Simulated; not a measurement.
All-electron card of FeCl₂

```
Fe Cl
1.0
     3.58500    0.00000    0.00000
    -1.79250    3.10470    0.00000
     0.00000    0.00000    5.73500
Fe Cl
1 2
Direct
  0.00000 0.00000 0.00000
  0.33333 0.66667 0.23900
  0.66667 0.33333 0.76100
```

Atom numbers follow the list: Fe1, Cl2, Cl3.

The cell is COD entry 9015767, as deposited and not checked against the literature; nothing was relaxed.

Semilocal functionals without U often leave such compounds metallic or with too small a gap, and the real magnetic order may differ.

The magnetic state is the one reached from the start moments; no search over orders was made, so it needn't be the ground state.

Levels of theory: DFT, PBE, all-electron LAPW, scalar-relativistic; DFT, PBE, PAW with the program's default frozen-core files, scalar-relativistic; DFT, PBE, all-electron PAW with datasets made for the crystal, scalar-relativistic.

For LAPW: a Γ-centred 11×11×6 k mesh, Fermi–Dirac smearing of 0.03 eV, basis error target 1 meV/atom, spin-polarised from start moments Fe1 3 μB. PAW takes a cutoff of 420 eV at this cell. The crystal-made all-electron datasets (AE datasets) take a cutoff of 260 eV at this cell. The runs share mesh, smearing and spin set-up. Values come from LAPW unless marked.

```json
{"Pressure at this cell": "-1.4 kbar", "Band gap": "none at this level of theory (metallic, semimetallic, or a small gap that the functional closes)", "Stress xx, yy, zz (compression positive)": "-0.85, -0.85, 1.27 GPa", "Largest force": "0.0053 Ry/bohr on Cl2", "Moment of the cell": "4.00 μB", "Moments in the spheres": "Fe1 3.60, Cl2 0.16 μB", "Density of states at the Fermi level (0.2 eV bin)": "2.48 states/eV per cell", "Löwdin charges (with 0.17 e of the cell spilling out of the atomic basis, so their sizes and signs hang on that basis)": "Fe1 1.06, Cl2 -0.44 e", "Bader charges (from the PAW run)": "Fe1 +1.23, Cl2 -0.61 e", "Contact hyperfine fields (crystal-made datasets)": "Fe1 -24.7, Cl2 9.4 T, core polarisation included, positive along the moment of the spin-up electrons", "Volume per atom": "143.6 bohr³"}
```

Time and hardware: 3 timed runs behind this (inputs of 3 atoms) took 30 to 53 s of wall time each, on one thread (processor not recorded). The program was a development build.
